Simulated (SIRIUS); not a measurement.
Crystal: Ti3AlC.

```
CELL_PARAMETERS angstrom
4.16994 0.00000 0.00000
0.00000 4.16994 0.00000
0.00000 0.00000 4.16994
ATOMIC_POSITIONS crystal
Ti 0.00000 0.50000 0.50000
Ti 0.50000 0.00000 0.50000
Ti 0.50000 0.50000 0.00000
Al 0.00000 0.00000 0.00000
C 0.50000 0.50000 0.50000
```

The cell comes from a database or a generator and needn't be the stable form of this composition.

Program: SIRIUS 7.10.0. Alike in all runs: task single point; no spin polarisation; cell as given; k mesh 5 × 5 × 5; smearing fermi-dirac 0.05 eV.

**Question.** Order these runs on this cell by their pressure, lowest first.
A. level LDA; potentials or basis PseudoDojo 0.4.1 PBE standard (scalar relativistic); cutoff (eV) 1152; libxc names ["XC_LDA_X", "XC_LDA_C_PW"]; radial cutoff for the potentials' integrals 6.5 bohr
B. level RPBE; potentials or basis PseudoDojo 0.4.1 PBE standard (scalar relativistic); cutoff (eV) 1152; libxc names ["XC_GGA_X_RPBE", "XC_GGA_C_PBE"]; radial cutoff for the potentials' integrals 6.5 bohr
C. level HCTH407; potentials or basis PseudoDojo 0.4.1 PBE standard (scalar relativistic); cutoff (eV) 1152; libxc names ["XC_GGA_XC_HCTH_407"]; radial cutoff for the potentials' integrals 6.5 bohr
D. level BLYP; potentials or basis PseudoDojo 0.4.1 PBE standard (scalar relativistic); cutoff (eV) 1152; libxc names ["XC_GGA_X_B88", "XC_GGA_C_LYP"]; radial cutoff for the potentials' integrals 6.5 bohr
E. level PBE; potentials or basis GBRV 1.5 PBE (ultrasoft); cutoff (eV) 557; libxc names ["XC_GGA_X_PBE", "XC_GGA_C_PBE"]

**Answer.** A (-6.0 GPa), C (-3.9 GPa), E (0.9 GPa), B (3.5 GPa), D (6.1 GPa).

Caveats: the potentials were made for another functional, which shifts forces and pressure (some runs).

Wall time of the runs with 5 atoms in the input: PBE single point, 32 s; BLYP single point, 66 s; RPBE single point, 67 s; LDA single point, 70 s; HCTH407 single point, 77 s. They ran on one thread of Arm Neoverse V1 or Arm Neoverse V2. Each time covers all that its run computed. The hosts were shared with other jobs, which can slow a run.
